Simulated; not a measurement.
# BaAs2Pd2: elastic constants

This session takes BaAs2Pd2 and sets out to find the equilibrium cell, relax to small forces and stress and get the elastic tensor.

Method: DFT PBEsol, scalar-relativistic, plane waves, PAW.

**What was measured.**

“Superconductivity at 3.85 K in BaPd2As2 with the ThCr2Si2-type structure”, 2015, arxiv:1512.06340 reports, for a bulk crystal of BaAs2Pd2 at 300 K: lattice constant a 4.489 ± 0.002 Å; lattice constant c 10.322 ± 0.003 Å.

How close the calculation comes is told below.

## 1. The structure to begin with

Symmetry: I4/mmm, No. 139, tetragonal system. The conventional cell has a = 4.531 Å, b = 4.531 Å, c = 10.696 Å, α = 90.00°, β = 90.00°, γ = 90.00°. Around Ba (site symmetry 4/mmm) lie 10 As at 3.50 to 3.94 Å and 8 Pd at 3.50 Å. Around As (site symmetry 4mm) lie 4 Pd at 2.59 Å and 1 As at 2.82 Å and 4 Ba at 3.50 Å. Pd (site symmetry -4m2) has 4 As at 2.59 Å as nearest neighbours.

Structure file:

```
CELL_PARAMETERS angstrom
-2.26551 2.26551 5.34806
2.26551 -2.26551 5.34806
2.26551 2.26551 -5.34806
ATOMIC_POSITIONS crystal
Ba 0.00000 0.00000 0.00000
As 0.63193 0.63193 0.00000
As 0.36807 0.36807 0.00000
Pd 0.25000 0.75000 0.50000
Pd 0.75000 0.25000 0.50000
```

The structure comes from the Materials Project (structure only).

## 2. A first look at the start

input.yaml reads:

```yaml
crystal:
  lattice:
    - [-2.265514, 2.265514, 5.348061]
    - [2.265514, -2.265514, 5.348061]
    - [2.265514, 2.265514, -5.348061]
  atoms:
    - { symbol: Ba, position: [0.0, 0.0, 0.0] }
    - { symbol: As, position: [0.631932, 0.631932, 0.0] }
    - { symbol: As, position: [0.368068, 0.368068, 0.0] }
    - { symbol: Pd, position: [0.25, 0.75, 0.5] }
    - { symbol: Pd, position: [0.75, 0.25, 0.5] }
basis:
  ecutwfc: 420
kpoints:
  mp_grid: { grid: [6, 6, 6] }
hamiltonian:
  xc: pbesol
scf:
  occupations: { method: gaussian, width: 0.1 }
output:
  forces: true
  stress: true
  eigenvalues: true
```

Launch:

```console
$ dft run input.yaml --threads 2 --pin off --max-ram 5120MiB --backend cpu --events-out ev --progress --plain --runs-dir out
```

The log of the run, shortened:

```text
[...]
SCF converged after 8 iterations
Free energy (F): -29305.758186 eV
[...]
E sigma→0 (E₀):  -29305.749220 eV
Entropy (-TS):   -0.017931 eV (-3.586 meV/atom)
Fermi energy:    12.790817 eV
[...]
--- Forces (eV/Å), atoms counted from 1 ---
  atom   1  Ba     0.00000000     0.00000000     0.00000000
  atom   2  As    -0.00000000    -0.00000000     0.15795676
  atom   3  As     0.00000000    -0.00000000    -0.15795676
  atom   4  Pd     0.00000000    -0.00000000     0.00000000
  atom   5  Pd     0.00000000     0.00000000     0.00000000
[...]
--- Stress (GPa, compression-positive) ---
       -5.102655       0.000000       0.000000
        0.000000      -5.102655       0.000000
        0.000000       0.000000      -4.543863
  P = ⅓ Tr σ = -4.9164 GPa (-49.164 kbar)
--- Band table (eV; the first three rows and the last of 30) ---
[...]
```

It took 4.5 s on 2 threads of Arm Neoverse V2, shared host; peak memory 0.49 GiB.

Read-out: pressure -4.9 GPa, largest force 0.16 eV/Å, gap on this mesh none (metal). By this gap the next run takes a mesh of 12×12×12.

## 3. Relaxing cell and atoms

input.yaml, as its differences from that of step 2:

```diff
@@ -14,3 +14,3 @@
 kpoints:
-  mp_grid: { grid: [6, 6, 6] }
+  mp_grid: { grid: [12, 12, 12] }
 hamiltonian:
@@ -23 +23,6 @@
   eigenvalues: true
+relax:
+  adjacent_minimum: "off"
+  f_tol: 0.005
+  max_steps: 80
+  cell: { stress_tol: 0.05 }
```

Launch:

```console
$ dft run input.yaml --threads 2 --pin off --max-ram 5120MiB --backend cpu --events-out ev --progress --plain --runs-dir out
```

The log of the run:

```text
Warning: RAYON_NUM_THREADS=2 ignored (pool sized by the plan → 2); use --threads N
Engine: dft, aarch64-unknown-linux-gnu
Pseudopotentials: kind: paw
Pseudopotential: Ba, paw, valence charge 10, recommended cutoff 420 eV (normal), Ba.paw
Pseudopotential: As, paw, valence charge 15, recommended cutoff 420 eV (normal), As.paw
Pseudopotential: Pd, paw, valence charge 18, recommended cutoff 420 eV (normal), Pd.paw
Functional definition: PBEsol
  exchange = pbesol_x
  correlation = pbesol_c
Crystal: 5 atoms, lattice volume = 109.797 Å³
Basis set: ecut = 420 eV, 2137 PW (Γ), exchange–correlation on 90×90×90 points (8 copies of the dense FFT grid, shifted against one another)
Bands: 46, of which v1, the nominal top of the filled ones, is band 38 counted from 1 (37 counted from 0)
Symmetry: 16 space group operations
Space group: I4/mmm (ITA 139), of the structure as read, at distance tolerance 4.8e-5 Å
k-points: 163 of 1728
Non-local potential: Ba, projectors of the file, l = 0: 3, l = 1: 2, l = 2: 2, l = 3: 2
Non-local potential: As, projectors of the file, l = 0: 2, l = 1: 2, l = 2: 3, l = 3: 1
Non-local potential: Pd, projectors of the file, l = 0: 2, l = 1: 2, l = 2: 2, l = 3: 1
PAW form: soft (Blöchl's): semilocal exchange-correlation on the pseudo side does not see the compensation charge
PAW frozen core: Ba, regenerated for the run's functional, and the local potential with it (the file was generated under x = pbe(κ = 0.804, μ = 0.2195149727645171), c = pbe(β = 0.06672455060314922))
PAW frozen core: As, regenerated for the run's functional, and the local potential with it (the file was generated under x = pbe(κ = 0.804, μ = 0.2195149727645171), c = pbe(β = 0.06672455060314922))
PAW frozen core: Pd, regenerated for the run's functional, and the local potential with it (the file was generated under x = pbe(κ = 0.804, μ = 0.2195149727645171), c = pbe(β = 0.06672455060314922))
PAW one-centre angular grid: Ba, 194 points (default); XC on 64 Gauss nodes
PAW one-centre angular grid: As, 590 points (default); XC on 64 Gauss nodes
PAW one-centre angular grid: Pd, 590 points (default); XC on 64 Gauss nodes
Initial density: superposition of atomic densities (neutral atoms: chi_scale 0, normalization atom), corrected by the library's trained network
Initial wavefunctions: pseudopotential atomic-orbital guess
Functional: x = pbesol(κ = 0.804, μ = 0.12345679012345678), c = pbesol(β = 0.046)
SCF iter   1: F=—  HF=-29305.786493 eV  |F-HF|=—  |Δ(HF+E_count)|=         —  Δρ=4.42e-3  dr2=2.11e-2  ethr=1.77e-3  ⟨swp⟩=7.7  Hψ=30737  notcnv=0  defer=50
preconditioner: auto → Kerker (q_TF=auto, 2.566 Å⁻¹)  [metal: Δε(μ)=0.004 eV  Ē_g=8.631 eV  σ=0.100 eV  W_gap=0.02  n_scr=32 (ndim 8)  ℏωp=21.8 eV  f_vac=0.003  D(μ)=2.36/eV (n_scr^D=14)]
SCF iter   2: F=—  HF=-29305.781612 eV  |F-HF|=—  |Δ(HF+E_count)|=   4.88e-3  Δρ=2.10e-3  dr2=6.70e-3  ethr=2.78e-5  ⟨swp⟩=2.1  Hψ=14730  notcnv=0  defer=75
SCF iter   3: F=—  HF=-29305.780073 eV  |F-HF|=—  |Δ(HF+E_count)|=   1.54e-3  Δρ=6.82e-4  dr2=1.20e-3  ethr=8.82e-6  ⟨swp⟩=2.0  Hψ=9542  notcnv=0  defer=75
SCF iter   4: F=—  HF=-29305.779830 eV  |F-HF|=—  |Δ(HF+E_count)|=   2.43e-4  Δρ=2.22e-4  dr2=1.18e-4  ethr=1.57e-6  ⟨swp⟩=2.0  Hψ=10145  notcnv=0  defer=75
SCF iter   5: F=—  HF=-29305.779790 eV  |F-HF|=—  |Δ(HF+E_count)|=   4.04e-5  Δρ=9.03e-5  dr2=1.43e-5  ethr=1.55e-7  ⟨swp⟩=2.0  Hψ=13119  notcnv=0  defer=75
SCF iter   6: F=—  HF=-29305.779855 eV  |F-HF|=—  |Δ(HF+E_count)|=   6.58e-5  Δρ=3.68e-5  dr2=2.29e-6  ethr=1.88e-8  ⟨swp⟩=2.0  Hψ=12144  notcnv=0  defer=75
SCF iter   7: F=—  HF=-29305.779855 eV  |F-HF|=—  |Δ(HF+E_count)|=   1.64e-7  Δρ=1.03e-5  dr2=4.01e-7  ethr=3.01e-9  ⟨swp⟩=2.2  Hψ=12741  notcnv=0  defer=75
SCF iter   8: F=-29305.779855 eV  HF=-29305.779855 eV  |F-HF|=3.27e-8  |Δ(HF+E_count)|=   8.28e-8  Δρ=3.11e-6  dr2=3.98e-8  ethr=1.32e-10  ⟨swp⟩=9.2  Hψ=34755  notcnv=0
SCF 1 converged in 8 iterations: F = -29305.779855 eV  dr2 = 3.98e-8
relax step   1: F+E_penalty+E_count = -29305.77985513 eV  Δ(F+E_penalty+E_count) = +0.000e0 eV  max|allowed force component| = 2.209e-1 eV/Å  Δτ_max = 0.0000 Å  P = -5.011 GPa  Ω = 109.797 Å³  (8 SCF iters, dr2 threshold 1.00e-7 eV, accepted)
Crystal: 5 atoms, lattice volume = 100.428 Å³
Basis set: ecut = 420 eV, 1993 PW (Γ), exchange–correlation on 90×90×90 points (8 copies of the dense FFT grid, shifted against one another)
Initial density: handed on by an earlier stage of this run
Initial wavefunctions: those handed on with the density
iter 1 solved again at ethr=9.91e-4 eV; its pass at ethr=3.10e-3 eV (dr2=7.53e-1 eV) is discarded
SCF iter   1: F=—  HF=-29306.010710 eV  |F-HF|=—  |Δ(HF+E_count)|=         —  Δρ=1.74e-2  dr2=7.58e-1  ethr=9.91e-4  ⟨swp⟩=1.5  Hψ=39515  notcnv=0
preconditioner: auto → Kerker (q_TF=auto, 2.604 Å⁻¹)  [metal: Δε(μ)=0.012 eV  Ē_g=8.931 eV  σ=0.100 eV  W_gap=0.07  n_scr=32 (ndim 8)  ℏωp=22.8 eV  f_vac=0.000  D(μ)=2.17/eV (n_scr^D=10)]
SCF iter   2: F=—  HF=-29305.921025 eV  |F-HF|=—  |Δ(HF+E_count)|=   8.97e-2  Δρ=8.25e-3  dr2=2.31e-1  ethr=9.91e-4  ⟨swp⟩=2.1  Hψ=10196  notcnv=0
SCF iter   3: F=—  HF=-29305.878456 eV  |F-HF|=—  |Δ(HF+E_count)|=   4.26e-2  Δρ=2.23e-3  dr2=2.35e-2  ethr=3.04e-4  ⟨swp⟩=2.4  Hψ=12414  notcnv=0  defer=1
SCF iter   4: F=—  HF=-29305.872824 eV  |F-HF|=—  |Δ(HF+E_count)|=   5.63e-3  Δρ=6.79e-4  dr2=9.51e-4  ethr=3.09e-5  ⟨swp⟩=1.9  Hψ=11187  notcnv=0  defer=13
SCF iter   5: F=—  HF=-29305.872580 eV  |F-HF|=—  |Δ(HF+E_count)|=   2.44e-4  Δρ=1.73e-4  dr2=3.97e-5  ethr=1.25e-6  ⟨swp⟩=2.0  Hψ=12435  notcnv=0  defer=14
SCF iter   6: F=—  HF=-29305.872638 eV  |F-HF|=—  |Δ(HF+E_count)|=   5.81e-5  Δρ=6.43e-5  dr2=6.24e-6  ethr=5.23e-8  ⟨swp⟩=2.0  Hψ=12720  notcnv=0  defer=18
SCF iter   7: F=—  HF=-29305.872628 eV  |F-HF|=—  |Δ(HF+E_count)|=   1.01e-5  Δρ=2.52e-5  dr2=5.33e-7  ethr=8.22e-9  ⟨swp⟩=2.0  Hψ=12758  notcnv=0  defer=18
SCF iter   8: F=-29305.872628 eV  HF=-29305.872628 eV  |F-HF|=1.63e-9  |Δ(HF+E_count)|=   1.42e-7  Δρ=4.67e-6  dr2=2.64e-8  ethr=6.58e-10  ⟨swp⟩=9.1  Hψ=35299  notcnv=0
SCF 2 converged in 8 iterations: F = -29305.872628 eV  dr2 = 2.64e-8
relax step   2: F+E_penalty+E_count = -29305.87262800 eV  Δ(F+E_penalty+E_count) = -9.277e-2 eV  max|allowed force component| = 1.449e-1 eV/Å  Δτ_max = 0.0269 Å  P = +2.428 GPa  Ω = 100.428 Å³  energy of the carried Pulay correction = +1.316e-3 eV  (8 SCF iters, dr2 threshold 5.00e-7 eV, accepted)
Crystal: 5 atoms, lattice volume = 103.218 Å³
Basis set: ecut = 420 eV, 2025 PW (Γ), exchange–correlation on 90×90×90 points (8 copies of the dense FFT grid, shifted against one another)
iter 1 solved again at ethr=9.76e-5 eV; its pass at ethr=3.10e-3 eV (dr2=7.42e-2 eV) is discarded
SCF iter   1: F=—  HF=-29305.904892 eV  |F-HF|=—  |Δ(HF+E_count)|=         —  Δρ=5.32e-3  dr2=7.44e-2  ethr=9.76e-5  ⟨swp⟩=1.9  Hψ=40585  notcnv=0
preconditioner: auto → Kerker (q_TF=auto, 2.593 Å⁻¹)  [metal: Δε(μ)=0.010 eV  Ē_g=9.007 eV  σ=0.100 eV  W_gap=0.05  n_scr=32 (ndim 8)  ℏωp=22.5 eV  f_vac=0.000  D(μ)=2.25/eV (n_scr^D=10)]
SCF iter   2: F=—  HF=-29305.895630 eV  |F-HF|=—  |Δ(HF+E_count)|=   9.26e-3  Δρ=2.57e-3  dr2=2.37e-2  ethr=9.76e-5  ⟨swp⟩=1.2  Hψ=7557  notcnv=0
SCF iter   3: F=—  HF=-29305.891077 eV  |F-HF|=—  |Δ(HF+E_count)|=   4.55e-3  Δρ=6.90e-4  dr2=2.37e-3  ethr=3.12e-5  ⟨swp⟩=1.9  Hψ=10090  notcnv=0
SCF iter   4: F=—  HF=-29305.890510 eV  |F-HF|=—  |Δ(HF+E_count)|=   5.67e-4  Δρ=2.32e-4  dr2=1.23e-4  ethr=3.12e-6  ⟨swp⟩=2.0  Hψ=11790  notcnv=0
SCF iter   5: F=—  HF=-29305.890539 eV  |F-HF|=—  |Δ(HF+E_count)|=   2.89e-5  Δρ=6.63e-5  dr2=7.56e-6  ethr=1.62e-7  ⟨swp⟩=2.0  Hψ=13382  notcnv=0
SCF iter   6: F=—  HF=-29305.890534 eV  |F-HF|=—  |Δ(HF+E_count)|=   5.21e-6  Δρ=3.34e-5  dr2=1.61e-6  ethr=9.95e-9  ⟨swp⟩=2.0  Hψ=12997  notcnv=0
SCF iter   7: F=-29305.890533 eV  HF=-29305.890533 eV  |F-HF|=3.80e-8  |Δ(HF+E_count)|=   6.23e-7  Δρ=9.56e-6  dr2=1.24e-7  ethr=6.58e-10  ⟨swp⟩=7.6  Hψ=35363  notcnv=0
SCF 3 converged in 7 iterations: F = -29305.890533 eV  dr2 = 1.24e-7
relax step   3: F+E_penalty+E_count = -29305.89053291 eV  Δ(F+E_penalty+E_count) = -1.790e-2 eV  max|allowed force component| = 1.776e-2 eV/Å  Δτ_max = 0.0072 Å  P = -0.254 GPa  Ω = 103.218 Å³  energy of the carried Pulay correction = +9.118e-4 eV  (7 SCF iters, dr2 threshold 5.00e-7 eV, accepted)
[... 11 lines left out ...]
relax step   4: F+E_penalty+E_count = -29305.89107873 eV  Δ(F+E_penalty+E_count) = -5.458e-4 eV  max|allowed force component| = 2.028e-2 eV/Å  Δτ_max = 0.0025 Å  P = -0.012 GPa  Ω = 102.891 Å³  energy of the carried Pulay correction = +9.586e-4 eV  (6 SCF iters, dr2 threshold 3.67e-7 eV, accepted)
[... 11 lines left out ...]
relax step   5: F+E_penalty+E_count = -29305.89119981 eV  Δ(F+E_penalty+E_count) = -1.211e-4 eV  max|allowed force component| = 3.005e-3 eV/Å  Δτ_max = 0.0040 Å  P = -0.027 GPa  Ω = 102.823 Å³  energy of the carried Pulay correction = +9.683e-4 eV  (6 SCF iters, dr2 threshold 2.87e-8 eV, accepted)
[... 11 lines left out ...]
relax step   6: F+E_penalty+E_count = -29305.89126909 eV  Δ(F+E_penalty+E_count) = -6.928e-5 eV  max|allowed force component| = 7.941e-5 eV/Å  Δτ_max = 0.0001 Å  P = -0.001 GPa  Ω = 102.778 Å³  energy of the carried Pulay correction = +9.748e-4 eV  (6 SCF iters, dr2 threshold 2.73e-8 eV, accepted)
Initial wavefunctions: pseudopotential atomic-orbital guess (no wavefunctions were taken with the density)
iter 1 solved again at ethr=1.11e-6 eV; its pass at ethr=3.10e-3 eV (dr2=8.44e-4 eV) is discarded
SCF iter   1: F=—  HF=-29305.890063 eV  |F-HF|=—  |Δ(HF+E_count)|=         —  Δρ=8.35e-5  dr2=1.29e-6  ethr=1.11e-6  ⟨swp⟩=3.0  Hψ=48289  notcnv=0
eigensolver tolerance schedule: the retry pair's looser diagonalisation over-reported the residual by 653.27 of it (diagonalisation noise at 0.31 of the residual, at the tolerance the schedule requests for it); recorded, not acted on — ethr = c·dr2/N_el stays at c = 1.0e-1
preconditioner: auto → Kerker (q_TF=auto, 2.594 Å⁻¹)  [metal: Δε(μ)=0.020 eV  Ē_g=8.972 eV  σ=0.100 eV  W_gap=0.11  n_scr=32 (ndim 8)  ℏωp=22.6 eV  f_vac=0.000  D(μ)=2.27/eV (n_scr^D=10)]
SCF iter   2: F=—  HF=-29305.890127 eV  |F-HF|=—  |Δ(HF+E_count)|=   6.32e-5  Δρ=4.41e-5  dr2=4.91e-7  ethr=1.70e-9  ⟨swp⟩=3.2  Hψ=14294  notcnv=0
SCF iter   3: F=—  HF=-29305.890127 eV  |F-HF|=—  |Δ(HF+E_count)|=   1.12e-7  Δρ=1.41e-5  dr2=7.58e-8  ethr=6.46e-10  ⟨swp⟩=2.7  Hψ=13726  notcnv=0
SCF iter   4: F=—  HF=-29305.890127 eV  |F-HF|=—  |Δ(HF+E_count)|=   6.54e-9  Δρ=2.16e-6  dr2=3.91e-9  ethr=9.97e-11  ⟨swp⟩=2.0  Hψ=12022  notcnv=0
SCF iter   5: F=—  HF=-29305.890127 eV  |F-HF|=—  |Δ(HF+E_count)|=   1.48e-9  Δρ=9.11e-7  dr2=9.40e-10  ethr=5.15e-12  ⟨swp⟩=2.0  Hψ=11732  notcnv=0
SCF iter   6: F=—  HF=-29305.890127 eV  |F-HF|=—  |Δ(HF+E_count)|=  2.91e-10  Δρ=1.41e-7  dr2=5.55e-11  ethr=1.24e-12  ⟨swp⟩=2.0  Hψ=12402  notcnv=0
SCF iter   7: F=-29305.890127 eV  HF=-29305.890127 eV  |F-HF|=7.28e-12  |Δ(HF+E_count)|=  1.46e-11  Δρ=4.33e-8  dr2=7.21e-12  ethr=1.00e-12  ⟨swp⟩=4.5  Hψ=26863  notcnv=0
SCF 7 converged in 7 iterations: F = -29305.890127 eV  dr2 = 7.21e-12
relax step   7: F+E_penalty+E_count = -29305.89012667 eV  Δ(F+E_penalty+E_count) = +1.142e-3 eV  max|allowed force component| = 1.710e-4 eV/Å  Δτ_max = 0.0000 Å  P = +0.007 GPa  Ω = 102.778 Å³  stress off target by 7.36e-3 GPa  SCF on the basis re-selected at this cell (its energy is not comparable with the rows above)  (7 SCF iters)
basis re-selected at this cell: Δ(F+E_penalty+E_count) = +1.142e-3 eV, ΔP = +0.008 GPa vs the last step (what re-selecting the basis moved, of the pressure what is left beyond the Pulay correction that the steps carried, after the strain that the cell walked since its last selection, with what the two solves' SCF thresholds leave and, on support functions, any second-order correction that the steps lacked; it is no measure of the basis error at this ecutwfc). This SCF's stress stands 7.36e-3 GPa from its target on what of the cell is left free (relax.cell.stress_tol is 5.00e-2 GPa) and its largest allowed force component is 1.71e-4 eV/Å (relax.f_tol is 5.00e-3 eV/Å): within both
SCF converged after 7 iterations
Free energy (F): -29305.890127 eV
Harris-Foulkes:  -29305.890127 eV  (|F-HF|=7.28e-12)
Internal energy: -29305.878797 eV  (E = F + TS)
E sigma→0 (E₀):  -29305.884462 eV
Entropy (-TS):   -0.011329 eV (-2.266 meV/atom)
Fermi energy:    13.933191 eV
--- Per-component energies (eV) ---
  E_band       = -854.952609
  E_kinetic    = 1408.342904
  E_local      = -9032.545320  (includes V_loc(G=0)·N_el)
  E_nonlocal   = -836.760526
  E_hartree    = 4282.776340
  E_xc         = -662.115905
  E_vxc        = -719.909023  (∫ρ·V_xc dr)
  E_paw        = -16099.647237  (= ΣΔE_a)
  E_vpaw       = -239.633887  (= ΣTr[D̂ρ^β])
  E_aug_tail   = 0.000415  (compensation charges beyond the density's cutoff)
  E_ewald      = -8368.618807
  E_core_change = 2.689339  (= ΣΔE_core)
  E_smearing   = -0.011329  (= −TS)
  E_closure    = 0.000000  (closes the sum)
  Σ components = -29305.890127   (vs F -29305.890127, Δ=0.00e0)
--- Forces (eV/Å), atoms counted from 1 ---
  atom   1  Ba     0.00000000     0.00000000     0.00000000
  atom   2  As     0.00000000     0.00000000    -0.00017098
  atom   3  As     0.00000000     0.00000000     0.00017098
  atom   4  Pd     0.00000000     0.00000000     0.00000000
  atom   5  Pd    -0.00000000     0.00000000     0.00000000
  max |Σ_I F_I| component: 5.72e-17 eV/Å
--- Stress (GPa, compression-positive) ---
        0.007362       0.000000       0.000000
        0.000000       0.007362       0.000000
        0.000000       0.000000       0.006383
  P = ⅓ Tr σ = 0.0070 GPa (0.070 kbar)
--- Band table (eV; the first three rows and the last of 163) ---
  k-point 0: bands = ["-70.4763", "-70.4706", "-36.2725", "-36.2725", "-36.2628", "-36.2533", "-36.2251", "-36.2251", "-21.9248", "-21.8896", "-21.8896", "-21.8760", "-21.8743", "-21.8743", "-21.8180", "-21.8177", "-21.8136", "-21.8111", "-13.1364", "1.3726", "1.5168", "1.5754", "1.5754", "3.6140", "7.9042", "9.4443", "9.4443", "9.8695", "10.5545", "10.5545", "10.6922", "11.4162", "11.7226", "11.7562", "12.3495", "12.3495", "12.5846", "14.4176", "14.6627", "14.6627", "16.6174", "17.2975", "18.0000", "18.1581", "18.6979", "20.2818"]
  k-point 1: bands = ["-70.4761", "-70.4708", "-36.2728", "-36.2690", "-36.2624", "-36.2536", "-36.2286", "-36.2248", "-21.9248", "-21.8897", "-21.8896", "-21.8760", "-21.8744", "-21.8743", "-21.8180", "-21.8176", "-21.8135", "-21.8112", "-13.1333", "1.1657", "1.3863", "1.5539", "1.9886", "3.6005", "8.0029", "9.2692", "9.4974", "9.9692", "10.2879", "10.4459", "11.0113", "11.3793", "11.6419", "11.7204", "11.9161", "12.3871", "12.8666", "13.9841", "14.2946", "15.3380", "16.9192", "17.6842", "17.7639", "18.4710", "18.8423", "19.3299"]
  k-point 2: bands = ["-70.4756", "-70.4713", "-36.2739", "-36.2615", "-36.2596", "-36.2544", "-36.2384", "-36.2240", "-21.9248", "-21.8900", "-21.8898", "-21.8760", "-21.8747", "-21.8744", "-21.8180", "-21.8173", "-21.8134", "-21.8112", "-13.1251", "0.9112", "1.4200", "1.4959", "2.3912", "3.5723", "8.1997", "9.0177", "9.6432", "10.0543", "10.0851", "10.1621", "11.3005", "11.3149", "11.4496", "11.5146", "11.5990", "12.4813", "13.0285", "13.6498", "13.8200", "16.3402", "17.1472", "17.4171", "18.0566", "18.6679", "18.7098", "19.6219"]
  k-point 162: bands = ["-70.4763", "-70.4706", "-36.2725", "-36.2725", "-36.2628", "-36.2533", "-36.2251", "-36.2251", "-21.9248", "-21.8897", "-21.8897", "-21.8760", "-21.8742", "-21.8742", "-21.8192", "-21.8164", "-21.8127", "-21.8120", "-13.1324", "0.8500", "1.5867", "1.5867", "2.0925", "3.4543", "8.4062", "9.3251", "9.3251", "9.8883", "10.0518", "10.2684", "10.2684", "10.9865", "11.7239", "12.5845", "12.7102", "12.7102", "14.0911", "14.5120", "15.0290", "16.1782", "16.1782", "16.6528", "17.8628", "18.0160", "18.7423", "18.7423"]
--- Relaxed structure (6 steps of the walk, 6 accepted, 1 SCFs on fresh bases) ---
  F+E_penalty+E_count = -29305.89012667 eV   max|allowed force component| = 1.710e-4 eV/Å   (the final SCF, on the basis selected at the relaxed cell)
  cell:  # Å, volume = 102.7779 Å³
    - [-2.221310215963737, 2.221310215963737, 5.207402084992644]
    - [2.221310215963737, -2.221310215963737, 5.207402084992644]
    - [2.221310215963737, 2.221310215963737, -5.207402084992644]
  atoms:
    - { symbol: Ba, position: [-2.6760107404924243e-19, -2.676010740492422e-19, 1.7413916314159733e-34] }
    - { symbol: As, position: [0.6294908241749947, 0.6294908241749947, 1.984514464458949e-33] }
    - { symbol: As, position: [0.3705091758250053, 0.3705091758250053, 1.7293627264500702e-33] }
    - { symbol: Pd, position: [0.24999999999999994, 0.7500000000000001, 0.5000000000000001] }
    - { symbol: Pd, position: [0.7500000000000001, 0.24999999999999994, 0.5000000000000001] }
```

Run time: 2.5 min. Hardware: 2 threads of Arm Neoverse V2, shared host; peak memory 0.88 GiB.

Relaxation path:

```csv
step,energy from step 1 (eV/cell),largest force component (eV/Å),pressure (GPa),volume (Å³)
1,0.0000,0.2209,-5.01,109.80
2,-0.0928,0.1449,2.43,100.43
3,-0.1107,0.0178,-0.25,103.22
4,-0.1112,0.0203,-0.01,102.89
5,-0.1113,0.0030,-0.03,102.82
6,-0.1114,0.0001,0.00,102.78
7,-0.1103,0.0002,0.01,102.78
```

Step 1 is the start. Step 7 repeats the geometry before it on a plane-wave basis chosen anew for that cell, so its energy need not be comparable with the rows above.

Lengths and angles in the start's conventional setting:

|  | before | after | change |
| --- | --- | --- | --- |
| a (Å) | 4.531 | 4.443 | -2.0 % |
| b (Å) | 4.531 | 4.443 | -2.0 % |
| c (Å) | 10.696 | 10.415 | -2.6 % |
| volume (Å³/atom) | 21.96 | 20.56 | -6.4 % |
| shortest distance (Å) | 2.594 | 2.551 | -1.6 % |
| space group (0.01 Å) | I4/mmm | I4/mmm | same |

The run keeps the 16 symmetry operations of the start, so it could not have lowered the symmetry.

(Continued in part 2 of 3.)
